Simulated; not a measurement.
InHO₂, space group Pnnm, an SCF with error handling

Computed with the Python package of the program (0.2.0).

Contents of `inho2.xyz`:
```text
8
Lattice="4.52393272 0.0 0.0 0.0 5.28057867 0.0 0.0 0.0 3.28850539" Properties=species:S:1:pos:R:3 pbc="T T T"
In    2.26196636    2.64028933    1.64425270
In    0.00000000    0.00000000    0.00000000
H     2.26196636    0.00000000    1.64425270
H     0.00000000    2.64028933    0.00000000
O     1.26514461    4.59076944    1.64425270
O     3.25878811    0.68980923    1.64425270
O     0.99682175    1.95048011    0.00000000
O     3.52711097    3.33009856    0.00000000
```

The script, `robust_inho2.py`:
```python
"""Refuse a result for InHO2 that has doubts or was not closed by its thresholds."""

import warnings

import dft

cell = dft.Crystal.from_extxyz("inho2.xyz")

calc = (
    cell.calculation()
    .occupations(dft.OccupationsMethod.FIXED)
    .functional("pbesol")
    .kpoints(4, 3, 5)
)

with warnings.catch_warnings(record=True) as caught:
    warnings.simplefilter("always")
    done = calc.forces().stress().run(threads=1)
for item in caught:
    if issubclass(item.category, (dft.RunWarning, dft.DeckWarning)):
        print(item.category.__name__, "-", str(item.message)[:120])
rep = done.report
doubts = rep["published_state_doubts"]
if doubts or rep.get("closed_by") != "deck_thresholds":
    print("rejected:", doubts, rep.get("closed_by"))
else:
    print(f"accepted: F = {rep['free_energy_ev']:.5f} eV")
```

```console
$ python robust_inho2.py
DeckWarning - basis.ecutwfc = 420 eV, auto-derived from the records' recommended cutoffs: set by In (normal level)
accepted: F = -13326.93699 eV
```

Reading the output:
- Absolute energies stand on the zero of these potentials, so only differences at equal settings mean something. A total without «per atom» is that of the cell as typed.
- The structure comes from a database of computed cells and needn't be a stable or known phase.
- Finished in 3.3 s on 1 thread of Arm Neoverse V1, with other jobs on the host, peak memory 0.39 GiB.
